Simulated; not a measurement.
# In: the effect of functional

The system is In.

```
In
1.0
    -1.84410    1.84410    1.84410
     1.84410   -1.84410    1.84410
     1.84410    1.84410   -1.84410
In
1
Direct
  0.00000 0.00000 0.00000
```

This isn't the form of In at room conditions, which is tetragonal.

The cell isn't the ideal one: volume scaled by 0.94.

Alike in all runs:

| Property | Result |
| --- | --- |
| Program | unnamed code |
| Task | single point |
| Potentials or basis | all-electron LAPW, scalar-relativistic |
| Cutoff | 187 eV (chosen from the basis error) |
| Basis error allowed | 0.001 eV/atom |
| k mesh | 10 × 10 × 10 |
| Occupations | fermi-dirac, width 0.05 eV |
| Spin | no spin polarisation |

```csv
functional,pressure (GPa)
LDA,-0.5
PBEsol,1.2
r2SCAN,?
```

Q: What does the run with functional r2SCAN give?

A: Pressure 2.6 GPa.

Timing: 3 timed runs behind this needed 2 to 3.8 s of wall time each, on one thread of AMD EPYC 7R13 (Zen 3) or Intel Xeon 6975P-C (Granite Rapids). The hosts were shared, so the times are rough. The program was a development build.
